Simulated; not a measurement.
Crystal: GdIn3.

```
Gd In
1.0
     4.63934    0.00000    0.00000
     0.00000    4.63934    0.00000
     0.00000    0.00000    4.63934
Gd In
1 3
Direct
  0.00000 0.00000 0.00000
  0.50000 0.50000 0.00000
  0.00000 0.50000 0.50000
  0.50000 0.00000 0.50000
```

The cell comes from a database or a generator and needn't be the stable form of this composition.

Base run:

- Program: an electronic-structure code
- Functional: r2SCAN
- Potentials or basis: all-electron LAPW, scalar-relativistic
- Cutoff: 170 eV (chosen from the basis error)
- Basis error allowed: 0.002 eV/atom
- k mesh: 6 × 6 × 6
- Occupations: fermi-dirac, width 0.05 eV
- Spin: collinear spin, ferromagnetic start
- Starting moments: [7.0, 0.0, 0.0, 0.0] μB

Its results: pressure -0.2 GPa; net moment 7.06 μB per cell; site moments Gd +7.16; In -0.04 μB.

Question: The run is repeated on the same cell with these changes: functional from r2SCAN to PBEsol. What comes out?

Answer: Pressure -2.1 GPa; net moment 7.02 μB per cell; site moments Gd +7.04; In -0.02 μB.

Caveats: an open f shell can end in a state above the lowest.

Wall time of the runs with 4 atoms in the input: PBEsol band structure, 80 s; r2SCAN band structure, 2.4 min. They ran on 4 threads of Intel Xeon at 2.5 GHz (Skylake/Cascade Lake). Each time covers all that its run computed. The hosts were shared, so the times are rough. The program was a development build.
